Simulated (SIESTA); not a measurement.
# TiRh in SIESTA: the effect of basis

TiRh:

```
CELL_PARAMETERS angstrom
2.98800 0.00000 0.00000
0.00000 2.98800 0.00000
0.00000 0.00000 3.35000
ATOMIC_POSITIONS crystal
Rh 0.00000 0.00000 0.00000
Ti 0.50000 0.50000 0.50000
```

Alike in all runs:

```yaml
Program: SIESTA 5.4.2
Task: band structure
Functional: PBEsol
Potentials_or_basis: PseudoDojo 0.4 standard (PBEsol files)
Grid_cutoff: 800 Ry
Energy_shift: 0.003 Ry
k_mesh: 9 × 9 × 8
Occupations: fermi-dirac, width 0.05 eV
Spin: no spin polarisation
```

```tsv
basis	pressure (GPa)
SZ	-5.3
SZP	?
DZ	-7.7
DZP	-5.8
TZP	-6.0
TZDP	-5.8
```

What does the run with basis SZP give?

Pressure -2.4 GPa.

Caveats: the basis of atomic orbitals isn't converged, which shifts pressures, moduli and gaps; the basis has no polarisation orbitals (some runs).

Time and hardware: 6 timed runs behind this (PBEsol band structure; inputs of 2 atoms) needed 24 s to 3.1 min of wall time each (median 82 s), on one thread of Arm Neoverse V1. The hosts were shared, so the times are rough.
